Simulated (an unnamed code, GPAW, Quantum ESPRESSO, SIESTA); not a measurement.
**SrNbO3: energy against volume and a worked fit**

```yaml
crystal:
  lattice:
    - [4.06969, 0.00000, 0.00000]
    - [0.00000, 4.06969, 0.00000]
    - [0.00000, 0.00000, 4.06969]
  atoms:
    - { symbol: Nb, position: [0.00000, 0.00000, 0.00000] }
    - { symbol: Sr, position: [0.50000, 0.50000, 0.50000] }
    - { symbol: O, position: [0.50000, 0.00000, 0.00000] }
    - { symbol: O, position: [0.00000, 0.00000, 0.50000] }
    - { symbol: O, position: [0.00000, 0.50000, 0.00000] }
```

The cell comes from a database or a generator and needn't be the stable form of this composition.

The cell was scaled at fixed shape and fractions and run with SIESTA, files PseudoDojo sr-pbesol-0.4.1-standard, DZP (energy shift 0.003 Ry; two zetas on semicore shells; d shell added on Sr); PBEsol, k mesh 7 × 7 × 7 on the cell of 5 atoms, fermi-dirac occupations of 0.05 eV, no spin polarisation, no spin-orbit coupling. Energies are those that the program minimises, any entropy of the smearing included. For a metal such a mesh isn't converged to the digits shown.

| V (Å³/atom) | energy over the lowest row (meV/atom) |
| --- | --- |
| 12.6719 | 14.91 |
| 12.9415 | ? |
| 13.2111 | 0.00 |
| 13.4807 | 2.52 |
| 13.7504 | 10.74 |
| 14.0200 | 24.32 |
| 14.2896 | 42.53 |

**Question.** Fit the third-order Birch-Murnaghan form, give V0, B0 and B′, and predict the energy left open.

**Answer.** With y = (V0/V)^(2/3), E = E0 + (9 V0 B0/16) [(y - 1)³ B′ + (y - 1)² (6 - 4y)]. Least squares through the rows shown give V0 = 13.2366 Å³/atom, E0 = -0.02 meV, B0 = 184.8 GPa (1 eV/Å³ = 160.218 GPa) and B′ = 3.97, with a largest miss of 0.04 meV. At V = 12.9415 the form with these constants gives 3.92 meV; the run gave 3.89 meV an atom. Other set-ups at this level, from all their volumes (Å³/atom, GPa): GPAW, PAW data sets generated for this functional: V0 12.902, B0 186.7; the unnamed code, all-electron LAPW, scalar-relativistic: V0 12.964, B0 189; Quantum ESPRESSO, GBRV 1.5 PBEsol: V0 12.979, B0 189.5.

The open point is recovered almost exactly, 3.92 against 3.89 meV an atom, but this interpolation tests the smoothness of the curve, not the accuracy of its minimum. The equilibrium volume of 13.2366 Å³/atom lies above all three other set-ups, which cluster near the all-electron value of 12.964. As the functional is shared, the offset probably comes from the compact orbital basis or the pseudopotentials, which these data can't separate. The slightly lower bulk modulus fits the larger volume.

The stiffness itself reflects the corner-linked Nb–O network. With straight Nb–O–Nb links and fixed fractional positions, compression must shorten every Nb–O bond, against closed-shell repulsion that grows steeply at short range; hence the steeper rise on the compressed side. The single d electron of formally tetravalent Nb occupies π-antibonding t2g states and so weakens these bonds only modestly. Octahedral tilting, common in perovskites, could take up part of the compression by bending the links, so the modulus describes only the untilted framework.

Wall-clock times with 5 atoms in the input: PBEsol equation of state in the unnamed code, 34 s on 4 threads. The times give a sense of scale. The hosts were shared, so the times are rough. The unnamed code was a development build. The version of Quantum ESPRESSO was 7.5.
